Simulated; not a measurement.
The system is SmS.

```xyz
2
Lattice="0.0000 2.9400 2.9400 2.9400 0.0000 2.9400 2.9400 2.9400 0.0000" Properties=species:S:1:pos:R:3 pbc="T T T"
Sm    2.9400    2.9400    2.9400
S     0.0000    0.0000    0.0000
```

Alike in all runs: program unnamed; functional PBEsol; potentials or basis built-in PAW; cutoff 420 eV (not typed: the program's choice for these potentials); k mesh 8 × 8 × 8; occupations fermi-dirac, width 0.05 eV.

Starts and where they ended:

```tsv
start	free energy over the lowest (meV/atom)	net moment (μB)	site or absolute moments (μB)	gap
collinear spin, ferromagnetic start of up to 6.5 μB	0.0	5.93	Sm +5.65; S -0.06	none (metal or under the smearing width)
collinear spin, ferromagnetic start of up to 5 μB	0.0	5.93	Sm +5.65; S -0.06	none (metal or under the smearing width)
no spin polarisation	2404.1	-	-	none (metal or under the smearing width)
collinear spin, random start of up to 3.6 μB	0.0	5.93	Sm +5.65; S -0.06	none (metal or under the smearing width)
```

Allowing spin polarisation gains 2404 meV/atom. A still lower state may exist.

Caveats: without U or exact exchange the f levels are misplaced, which can close gaps and shift moments and volumes; the magnetic or orbital state may not be the lowest (some runs); spin-orbit coupling is left out, which moves the levels of the heavy elements (some runs).

Time and hardware: 4 timed runs behind this (PBEsol single point; inputs of 2 atoms) took 2 to 11 s of wall time each, on 2 threads of Arm Neoverse N1. Launch command: `dft run input.yaml --threads 2 --pin off --max-ram 5632MiB --backend cpu --events-out ev --progress --plain --runs-dir out`. The hosts were shared, so the times are rough. The program was a development build.
